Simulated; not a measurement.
**Ru: the effect of functional**

Crystal: Ru.

```xyz
2
Lattice="2.7058 0.0000 0.0000 -1.3529 2.3433 0.0000 0.0000 0.0000 4.2819" Properties=species:S:1:pos:R:3 pbc="T T T"
Ru    1.3529    0.7811    3.2114
Ru    0.0000    1.5622    1.0705
```

Alike in all runs:

```yaml
Program: an electronic-structure code
Task: band structure
Potentials_or_basis: all-electron LAPW, scalar-relativistic
Basis_error_allowed: 0.001 eV/atom
k_mesh: 11 × 11 × 6
Occupations: fermi-dirac, width 0.05 eV
Spin: no spin polarisation
```

**Question.** One run gave: pressure -1.9 GPa. Which functional did it use?
A. PBEsol
B. PBE
C. LDA
D. r2SCAN

**Answer.** D.

```tsv
functional	cutoff	pressure (GPa)
PBEsol	281 eV (chosen from the basis error)	-6.2
LDA	280 eV (chosen from the basis error)	-12.1
r2SCAN	281 eV (chosen from the basis error)	-1.9
PBE	281 eV (chosen from the basis error)	4.5
```

Run times: 4 timed runs behind this (inputs of 2 atoms) took 25 to 29 s of wall time each, on one thread of Arm Neoverse V1. The hosts were shared, and the program was a development build.
